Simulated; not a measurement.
The elements of this relaxed crystal are hidden behind letters.

```
lattice vectors (Å)
  -2.9047    2.9047    4.1982
   2.9047   -2.9047    4.1982
   2.9047    2.9047   -4.1982
fractional positions
X 0.7500 0.2500 0.5000
X 0.2500 0.7500 0.5000
Z 0.0000 0.0000 0.0000
Z 0.5000 0.5000 0.0000
Q 0.1923 0.6923 0.8846
Q 0.6923 0.8077 0.5000
Q 0.3077 0.1923 0.5000
Q 0.8077 0.3077 0.1154
Q 0.2500 0.2500 0.0000
Q 0.7500 0.7500 0.0000
```

All numbers below come from an electronic-structure code, DFT PBE, scalar-relativistic, plane waves, PAW. Cutoff 420 eV, Γ-centred 6×6×6 mesh (10-atom cell), Gaussian smearing of 0.02 eV, no spin polarisation.

* Space group: I4/mcm (No. 140)
* Conventional cell: a = 5.809 Å, c = 8.396 Å
* Volume per atom: 14.17 Å³
* Density: 5.32 g/cm³
* Energy over the elements: −3.278 eV/atom
* Gap on the 6×6×6 mesh of the 10-atom cell: 3.66 eV

Energies are uncorrected and count from the elements' standard states at the same level.

Question: X is an s-block element of period 5, Z is a d-block element of period 5 and Q is a p-block element of period 2. Which elements are they?

Answer: X = Sr, Z = Zr, Q = O, so the formula is SrZrO3. Density times volume gives a mean mass of 5.32 × 14.17/1.6605 = 45.4 u per atom, and this set has 45.4 u. Sr has 4 O at 2.63 Å, 4 O at 2.90 Å, 4 O at 3.29 Å and 8 Zr at 3.58 Å; Zr has 6 O at 2.10–2.11 Å and 8 Sr at 3.58 Å; O on a site of symmetry m2m has 2 Zr at 2.11 Å and 2 Sr at 2.63 Å; 1 more site not described. Other sets within the hints have nearly the same mass, so mass alone doesn't settle it; this one was computed.

Kohn–Sham gaps at this level usually fall short of measured ones. A structure relaxed within its symmetry needn't be a true minimum.

Wall-clock times with 10 atoms in the input, where recorded: PBE single point, 3.4 s; PBE cell relaxation, 59 s. They ran on one thread of Intel Xeon 6975P-C (Granite Rapids). Launch command: `dft run input.yaml --threads 1 --pin off --max-ram 2560MiB --backend cpu --events-out ev --progress --plain --runs-dir out`. This isn't a like-for-like benchmark. The hosts were shared, and the program was a development build.
